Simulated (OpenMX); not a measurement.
# Te2Pt (Moncheite) (P-3m1) in OpenMX: a series of runs

Runs on Te2Pt (Moncheite). Level: LDA. Tasks: band structure, single point, equation of state.

All numbers are computed with OpenMX 3.8.5; they aren't measurements. Logs are shortened: lines on timing, memory, paths and dates and some standing lists are left out, and cuts for length are marked.

## Step 1: The structure

The structure is trigonal, space group P-3m1 (No. 164). Conventional cell: a = 4.010 Å, b = 4.010 Å, c = 5.201 Å, α = 90.00°, β = 90.00°, γ = 120.00°. Around Pt (site symmetry -3m) lie 6 Te at 2.66 Å. Te (site symmetry 3m) is surrounded by 3 Pt at 2.66 Å.

## Step 2: Band structure, LDA

Contents of Te2Pt.dat:

```
System.CurrrentDirectory             ./
System.Name                          Te2Pt
DATA.PATH                            ./DFT_DATA13
level.of.stdout                      1
level.of.fileout                     0
Species.Number                       2
<Definition.of.Atomic.Species
  Pt  Pt7.0-s3p2d2f1         Pt_CA13
  Te  Te7.0-s3p2d2f1         Te_CA13
Definition.of.Atomic.Species>

Atoms.Number                         3
Atoms.SpeciesAndCoordinates.Unit     FRAC
<Atoms.SpeciesAndCoordinates
    1  Pt    0.0000000000    0.0000000000    0.0000000000   8.000  8.000
    2  Te    0.6666666667    0.3333333333    0.7500000000   8.000  8.000
    3  Te    0.3333333333    0.6666666667    0.2500000000   8.000  8.000
Atoms.SpeciesAndCoordinates>

Atoms.UnitVectors.Unit               Ang
<Atoms.UnitVectors
     4.0100000000    0.0000000000    0.0000000000
    -2.0050000000    3.4727618692    0.0000000000
     0.0000000000    0.0000000000    5.2010000000
Atoms.UnitVectors>

scf.XcType                           LDA
scf.SpinPolarization                 off
scf.ElectronicTemperature            580.226
scf.energycutoff                     500.0
scf.maxIter                          100
scf.EigenvalueSolver                 band
scf.Kgrid                            9 9 5
scf.Mixing.Type                      rmm-diisk
scf.Init.Mixing.Weight               0.05
scf.Min.Mixing.Weight                0.001
scf.Max.Mixing.Weight                0.3
scf.Mixing.History                   25
scf.Mixing.StartPulay                8
scf.criterion                        1.0e-8
scf.stress.tensor                    on
MD.Type                              nomd
Band.dispersion                      on
Band.Nkpath                          9
<Band.kpath
    8   0.000000  0.000000  0.000000    0.500000  0.000000  0.000000  G M
    5   0.500000  0.000000  0.000000    0.333333  0.333333  0.000000  M K
    9   0.333333  0.333333  0.000000    0.000000  0.000000  0.000000  K G
    5   0.000000  0.000000  0.000000    0.000000  0.000000  0.500000  G A
    8   0.000000  0.000000  0.500000    0.500000  0.000000  0.500000  A L
    5   0.500000  0.000000  0.500000    0.333333  0.333333  0.500000  L H
    9   0.333333  0.333333  0.500000    0.000000  0.000000  0.500000  H A
    5   0.500000  0.000000  0.500000    0.500000  0.000000  0.000000  L M
    5   0.333333  0.333333  0.000000    0.333333  0.333333  0.500000  K H
Band.kpath>
```

Potentials or basis: OpenMX 2013 LDA set, Pt7.0-s3p2d2f1, Te7.0-s3p2d2f1, grid cutoff 500 Ry.

Command:

```sh
openmx Te2Pt.dat -nt 1 > Te2Pt.std
```

Te2Pt.out:

```text
Required cutoff energy (Ryd) for 3D-grids = 500.0000
      Used cutoff energy (Ryd) for 3D-grids = 528.0008, 528.0008, 500.6387
  Num. of grids of a-, b-, and c-axes = 48, 48, 70

  Num.Grid1.    48
  Num.Grid2.    48
  Num.Grid3.    70

  Cell_Volume =    488.767970117937 (Bohr^3)
  GridVol     =      0.003030555370 (Bohr^3)
  Cell vectors (bohr) of the grid cell (gtv)
    gtv_a =  0.157870858629,  0.000000000000,  0.000000000000
    gtv_b = -0.078935429315,  0.136720174091,  0.000000000000
    gtv_c =  0.000000000000,  0.000000000000,  0.140406640951
    |gtv_a| =  0.157870858629
    |gtv_b| =  0.157870858630
    |gtv_c| =  0.140406640951

***********************************************************

***********************************************************
                  SCF history at MD= 1
***********************************************************

   SCF=   1  NormRD=  1.000000000000  Uele= -50.088405222910
   SCF=   2  NormRD=  1.636297093755  Uele= -50.228067420675
   SCF=   3  NormRD=  1.581418180146  Uele= -50.253707048685
   SCF=   4  NormRD=  0.879598854780  Uele= -50.631169784409
   SCF=   5  NormRD=  0.547034284845  Uele= -50.873687316065
   SCF=   6  NormRD=  0.380367437475  Uele= -50.977847713819
   SCF=   7  NormRD=  0.261787123455  Uele= -51.046277881773
   SCF=   8  NormRD=  0.181215798756  Uele= -51.087249159409
   SCF=   9  NormRD=  0.009186526799  Uele= -51.158090059550
   SCF=  10  NormRD=  0.011905735395  Uele= -51.145769682982
   SCF=  11  NormRD=  0.000894137192  Uele= -51.149583546930
   SCF=  12  NormRD=  0.000433638089  Uele= -51.149833651514
   SCF=  13  NormRD=  0.000039039169  Uele= -51.149568113990
   SCF=  14  NormRD=  0.000000563828  Uele= -51.149591386613
   SCF=  15  NormRD=  0.000000111613  Uele= -51.149591493179
   SCF=  16  NormRD=  0.000000010274  Uele= -51.149591566785
   SCF=  17  NormRD=  0.000000000590  Uele= -51.149591562243

***********************************************************
        Total energy (Hartree) at MD = 1
***********************************************************

  Uele.        -51.149591562243

  Ukin.        160.522394026973
  UH0.       -3185.059215204674
  UH1.           0.016137909382
  Una.        -121.082585159799
  Unl.         -46.785366643519
  Uxc0.        -23.253507166684
  Uxc1.        -23.253507166684
  Ucore.      2949.617312321458
  Uhub.          0.000000000000
  Ucs.           0.000000000000
  Uzs.           0.000000000000
  Uzo.           0.000000000000
  Uef.           0.000000000000
  UvdW           0.000000000000
  Utot.       -289.278337083548

  Note:
[... 19 lines left out ...]
  (see also PRB 72, 045121(2005) for the energy contributions)

  Chemical potential (Hartree)      -0.152617954082

***********************************************************
           Eigenvalues (Hartree) of SCF KS-eq.
***********************************************************

   Chemical Potential (Hatree) =  -0.15261795408207
   Number of States            =  48.00000000000004
   Eigenvalues
              Up-spin           Down-spin

   kloop=0
   k1=  -0.44444 k2=  -0.44445 k3=  -0.40000

    1   -2.13081617798220  -2.13081617798220
    2   -2.13057757827468  -2.13057757827468
    3   -2.12394028585523  -2.12394028585523
    4   -1.52524117620769  -1.52524117620769
    5   -1.52516706758770  -1.52516706758770
    6   -1.52509495389061  -1.52509495389061
[... 61 lines left out ...]
   31    0.19381579152634   0.19381579152634
   32    0.22567472187604   0.22567472187604
   [... 46 higher levels ...]

   [... 200 further k-points ...]

   kloop=202
   k1=   0.00000 k2=  -0.00000 k3=   0.00000

    1   -2.13039067943952  -2.13039067943952
    2   -2.13039059109688  -2.13039059109688
    3   -2.12389418704407  -2.12389418704407
    4   -1.52532069358639  -1.52532069358639
    5   -1.52532068705982  -1.52532068705982
    6   -1.52525289651544  -1.52525289651544
[... 24 lines left out ...]
   31    0.21018191541062   0.21018191541062
   32    0.21542715632940   0.21542715632940
   [... 46 higher levels ...]

***********************************************************
                   Mulliken populations
***********************************************************

  Total spin moment (muB)   0.000000000

                    Up spin      Down spin     Sum           Diff
      1   Pt      7.651023997  7.651023997  15.302047995   0.000000000
      2   Te      8.174488001  8.174488001  16.348976003   0.000000000
      3   Te      8.174488001  8.174488001  16.348976003   0.000000000

 Sum of MulP: up   =    24.00000 down          =    24.00000
              total=    48.00000 ideal(neutral)=    48.00000

  Decomposed Mulliken populations

    1   Pt          Up spin      Down spin     Sum           Diff
            multiple
  s           0    0.154737388  0.154737388   0.309474776   0.000000000
   sum over m      0.154737388  0.154737388   0.309474776   0.000000000
  s           1   -0.003101183 -0.003101183  -0.006202366   0.000000000
   sum over m     -0.003101183 -0.003101183  -0.006202366   0.000000000
  s           2   -0.001825022 -0.001825022  -0.003650043   0.000000000
   sum over m     -0.001825022 -0.001825022  -0.003650043   0.000000000
   sum over m+mul  0.149811183  0.149811183   0.299622366   0.000000000
  px          0    0.994074186  0.994074186   1.988148373   0.000000000
  py          0    0.994074174  0.994074174   1.988148349   0.000000000
  pz          0    0.994166866  0.994166866   1.988333733   0.000000000
   sum over m      2.982315227  2.982315227   5.964630454   0.000000000
  px          1    0.082088452  0.082088452   0.164176905   0.000000000
  py          1    0.082088482  0.082088482   0.164176963   0.000000000
  pz          1    0.084817858  0.084817858   0.169635716   0.000000000
   sum over m      0.248994792  0.248994792   0.497989584   0.000000000
   sum over m+mul  3.231310019  3.231310019   6.462620038   0.000000000
  d3z^2-r^2   0    0.916116989  0.916116989   1.832233979   0.000000000
  dx^2-y^2    0    0.843579764  0.843579764   1.687159528   0.000000000
  dxy         0    0.843580052  0.843580052   1.687160104   0.000000000
[... 85 lines left out ...]
  d3z^2-r^2   1    0.042773632  0.042773632   0.085547264   0.000000000
  dx^2-y^2    1    0.051344759  0.051344759   0.102689519   0.000000000
  dxy         1    0.051344550  0.051344550   0.102689101   0.000000000
  dxz         1    0.045582832  0.045582832   0.091165664   0.000000000
  dyz         1    0.045582915  0.045582915   0.091165830   0.000000000
   sum over m      0.236628688  0.236628688   0.473257377   0.000000000
   sum over m+mul  5.240240348  5.240240348  10.480480695   0.000000000
  f5z^2-3r^2  0    0.003521695  0.003521695   0.007043391   0.000000000
  f5xz^2-xr^2 0    0.008913805  0.008913805   0.017827610   0.000000000
  f5yz^2-yr^2 0    0.008913817  0.008913817   0.017827634   0.000000000
  fzx^2-zy^2  0    0.008860602  0.008860602   0.017721204   0.000000000
  fxyz        0    0.008860571  0.008860571   0.017721142   0.000000000
  fx^3-3*xy^2 0    0.002932737  0.002932737   0.005865474   0.000000000
  f3yx^2-y^3  0    0.005216779  0.005216779   0.010433559   0.000000000
   sum over m      0.047220007  0.047220007   0.094440013   0.000000000
   sum over m+mul  0.047220007  0.047220007   0.094440013   0.000000000

***********************************************************
       xyz-coordinates (Ang) and forces (Hartree/Bohr)
***********************************************************

<coordinates.forces
  3
    1    Pt     0.00000   0.00000   0.00000  -0.000000000146  0.000000000000  0.000000000001
    2    Te     2.00500   1.15759   3.90075   0.000000025086  0.000089770198 -0.020452175820
    3    Te    -0.00000   2.31517   1.30025  -0.000000024939 -0.000089770198  0.020452175820
coordinates.forces>

***********************************************************
       Fractional coordinates of the final structure
***********************************************************

     1     Pt     0.00000000000000   0.00000000000000   0.00000000000000
     2     Te     0.66666666670000   0.33333333330000   0.75000000000000
     3     Te     0.33333333330000   0.66666666670000   0.25000000000000
```

Run time: 3.8 min. Hardware: 1 thread of Arm Neoverse V1, shared host; peak memory 1.3 GiB.

Results:

| Item | Value |
| --- | --- |
| Free energy | -7871.6717 eV |
| Pressure | 4.7 GPa |
| Largest force | 1.052 eV/Å |
| Band gap along the path | none (metal or under the smearing width) |
| Mulliken charges | Pt +0.70; Te -0.35 e |

Forces on the atoms (eV/Å):
```
Pt   0.000  0.000  0.000
Te   0.000  0.005 -1.052
Te   0.000 -0.005  1.052
```

Levels at the corners of the path, in eV from the Fermi level:
| point | band 21 | band 22 | band 23 | band 24 | band 25 | band 26 | band 27 | band 28 |
| --- | --- | --- | --- | --- | --- | --- | --- | --- |
| Γ | -2.69 | -0.65 | -0.65 | 1.14 | 1.14 | 1.29 | 2.81 | 4.64 |
| M | -3.69 | -3.62 | -3.53 | -2.93 | 0.22 | 2.56 | 3.74 | 5.45 |
| K | -3.87 | -2.23 | -2.04 | -2.04 | -0.19 | -0.19 | 2.92 | 6.58 |
| Γ | -2.69 | -0.65 | -0.65 | 1.14 | 1.14 | 1.29 | 2.81 | 4.64 |
| A | -2.41 | -1.36 | -1.23 | -1.23 | 2.24 | 2.24 | 4.22 | 5.14 |
| L | -3.65 | -3.37 | -2.74 | -0.83 | 0.62 | 1.32 | 4.34 | 4.38 |
| H | -4.14 | -3.71 | -2.83 | -2.83 | 2.38 | 2.38 | 5.92 | 6.92 |
| A|L | -2.41 | -1.36 | -1.23 | -1.23 | 2.24 | 2.24 | 4.22 | 5.14 |
| M|K | -3.69 | -3.62 | -3.53 | -2.93 | 0.22 | 2.56 | 3.74 | 5.45 |
| H | -4.14 | -3.71 | -2.83 | -2.83 | 2.38 | 2.38 | 5.92 | 6.92 |

Caveat: the basis has few d functions beyond the semicore shells, which can make volumes several per cent too large; Mulliken charges move with the basis; spin-orbit coupling is left out, which moves the levels of the heavy elements; the basis of atomic orbitals isn't converged, which shifts pressures, moduli and gaps; forces of over 1 eV/Å show positions far from the minimum, so gaps and moduli don't describe the material at rest.

## Step 3: Single point, LDA, 24.14 Å³/atom

Changes to Te2Pt.dat since step 2:

```diff
@@ -40,16 +40,2 @@
 scf.criterion                        1.0e-8
-scf.stress.tensor                    on
 MD.Type                              nomd
-Band.dispersion                      on
-Band.Nkpath                          9
-<Band.kpath
-    8   0.000000  0.000000  0.000000    0.500000  0.000000  0.000000  G M
-    5   0.500000  0.000000  0.000000    0.333333  0.333333  0.000000  M K
-    9   0.333333  0.333333  0.000000    0.000000  0.000000  0.000000  K G
-    5   0.000000  0.000000  0.000000    0.000000  0.000000  0.500000  G A
-    8   0.000000  0.000000  0.500000    0.500000  0.000000  0.500000  A L
-    5   0.500000  0.000000  0.500000    0.333333  0.333333  0.500000  L H
-    9   0.333333  0.333333  0.500000    0.000000  0.000000  0.500000  H A
-    5   0.500000  0.000000  0.500000    0.500000  0.000000  0.000000  L M
-    5   0.333333  0.333333  0.000000    0.333333  0.333333  0.500000  K H
-Band.kpath>
```

Potentials or basis: OpenMX 2013 LDA set, Pt7.0-s3p2d2f1, Te7.0-s3p2d2f1, fixed grid of 48 × 48 × 70 points.

Command:

```sh
openmx Te2Pt.dat -nt 1 > Te2Pt.std
```

Te2Pt.out:

```text
Required cutoff energy (Ryd) for 3D-grids = 500.0000
      Used cutoff energy (Ryd) for 3D-grids = 528.0008, 528.0008, 500.6387
  Num. of grids of a-, b-, and c-axes = 48, 48, 70

  Num.Grid1.    48
  Num.Grid2.    48
  Num.Grid3.    70

  Cell_Volume =    488.767970117937 (Bohr^3)
  GridVol     =      0.003030555370 (Bohr^3)
  Cell vectors (bohr) of the grid cell (gtv)
    gtv_a =  0.157870858629,  0.000000000000,  0.000000000000
    gtv_b = -0.078935429315,  0.136720174091,  0.000000000000
    gtv_c =  0.000000000000,  0.000000000000,  0.140406640951
    |gtv_a| =  0.157870858629
    |gtv_b| =  0.157870858630
    |gtv_c| =  0.140406640951

***********************************************************

***********************************************************
                  SCF history at MD= 1
[... 315 lines left out ...]
   sum over m      0.236628688  0.236628688   0.473257377   0.000000000
   sum over m+mul  5.240240348  5.240240348  10.480480695   0.000000000
  f5z^2-3r^2  0    0.003521695  0.003521695   0.007043391   0.000000000
  f5xz^2-xr^2 0    0.008913805  0.008913805   0.017827610   0.000000000
  f5yz^2-yr^2 0    0.008913817  0.008913817   0.017827634   0.000000000
  fzx^2-zy^2  0    0.008860602  0.008860602   0.017721204   0.000000000
  fxyz        0    0.008860571  0.008860571   0.017721142   0.000000000
  fx^3-3*xy^2 0    0.002932737  0.002932737   0.005865474   0.000000000
  f3yx^2-y^3  0    0.005216779  0.005216779   0.010433559   0.000000000
   sum over m      0.047220007  0.047220007   0.094440013   0.000000000
   sum over m+mul  0.047220007  0.047220007   0.094440013   0.000000000

***********************************************************
       xyz-coordinates (Ang) and forces (Hartree/Bohr)
***********************************************************

<coordinates.forces
  3
    1    Pt     0.00000   0.00000   0.00000  -0.000000000146  0.000000000000  0.000000000001
    2    Te     2.00500   1.15759   3.90075   0.000000025086  0.000089770198 -0.020452175820
    3    Te    -0.00000   2.31517   1.30025  -0.000000024939 -0.000089770198  0.020452175820
coordinates.forces>

***********************************************************
       Fractional coordinates of the final structure
***********************************************************

     1     Pt     0.00000000000000   0.00000000000000   0.00000000000000
     2     Te     0.66666666670000   0.33333333330000   0.75000000000000
     3     Te     0.33333333330000   0.66666666670000   0.25000000000000
```

Te2Pt.std:

```text
*******************************************************
 Welcome to OpenMX   Ver. 3.8.5
 Copyright (C), 2002-2014, T. Ozaki
 OpenMX comes with ABSOLUTELY NO WARRANTY.
 This is free software, and you are welcome to
 redistribute it under the constitution of the GNU-GPL.
*******************************************************
[... 210 lines left out ...]
  Uzs   =       0.000000000000
  Uzo   =       0.000000000000
  Uef   =       0.000000000000
  UvdW  =       0.000000000000
  Utot  =    -289.278337083548

*******************************************************
             MD or geometry opt. at MD = 1
*******************************************************

outputting data on grids to files...

The calculation was normally finished.
```

It took 3.5 min on 1 thread of Arm Neoverse V1, shared host; peak memory 1.3 GiB.

What came out:

| Quantity | Value |
| --- | --- |
| Free energy | -7871.6717 eV |
| Largest force | 1.052 eV/Å |
| Band gap on the k mesh | none (metal or under the smearing width) |
| Mulliken charges | Pt +0.70; Te -0.35 e |

Caveat: the basis has few d functions beyond the semicore shells, which can make volumes several per cent too large; Mulliken charges move with the basis; the basis of atomic orbitals isn't converged, which shifts pressures, moduli and gaps; forces of over 1 eV/Å show positions far from the minimum, so gaps and moduli don't describe the material at rest.

## Step 4: Single point, LDA, 23.66 Å³/atom (volume scaled by 0.98)

Changes to Te2Pt.dat since step 3:

```diff
@@ -21,5 +21,5 @@
 <Atoms.UnitVectors
-     4.0100000000    0.0000000000    0.0000000000
-    -2.0050000000    3.4727618692    0.0000000000
-     0.0000000000    0.0000000000    5.2010000000
+     3.9830864374    0.0000000000    0.0000000000
+    -1.9915432187    3.4494540403    0.0000000000
+     0.0000000000    0.0000000000    5.1660929080
 Atoms.UnitVectors>
@@ -29,3 +29,2 @@
 scf.ElectronicTemperature            580.226
-scf.energycutoff                     500.0
 scf.maxIter                          100
@@ -41 +40,3 @@
 MD.Type                              nomd
+scf.Ngrid                            48 48 70
+scf.energycutoff                     500.0
```

Command:

```sh
openmx Te2Pt.dat -nt 1 > Te2Pt.std
```

It took 3.6 min on 1 thread of Arm Neoverse V1, shared host; peak memory 1.3 GiB.

The run converged. Its results:

* Free energy: -7871.6165 eV
* Largest force: 1.336 eV/Å
* Band gap on the k mesh: none (metal or under the smearing width)
* Mulliken charges: Pt +0.71; Te -0.36 e

Caveat: the basis has few d functions beyond the semicore shells, which can make volumes several per cent too large; Mulliken charges move with the basis; the basis of atomic orbitals isn't converged, which shifts pressures, moduli and gaps; forces of over 1 eV/Å show positions far from the minimum, so gaps and moduli don't describe the material at rest.

## Step 5: Single point, LDA, 24.63 Å³/atom (volume scaled by 1.02)

Changes to Te2Pt.dat since step 4:

```diff
@@ -21,5 +21,5 @@
 <Atoms.UnitVectors
-     3.9830864374    0.0000000000    0.0000000000
-    -1.9915432187    3.4494540403    0.0000000000
-     0.0000000000    0.0000000000    5.1660929080
+     4.0365570653    0.0000000000    0.0000000000
+    -2.0182785327    3.4957609624    0.0000000000
+     0.0000000000    0.0000000000    5.2354447124
 Atoms.UnitVectors>
```

Command:

```sh
openmx Te2Pt.dat -nt 1 > Te2Pt.std
```

Run time: 3.4 min. Hardware: 1 thread of Arm Neoverse V1, shared host; peak memory 1.3 GiB.

The run converged. Its results:

- Free energy: -7871.7026 eV
- Largest force: 0.791 eV/Å
- Band gap on the k mesh: none (metal or under the smearing width)
- Mulliken charges: Pt +0.68; Te -0.34 e

Caveat: the basis has few d functions beyond the semicore shells, which can make volumes several per cent too large; Mulliken charges move with the basis; the basis of atomic orbitals isn't converged, which shifts pressures, moduli and gaps.

(Continued in part 2 of 2.)
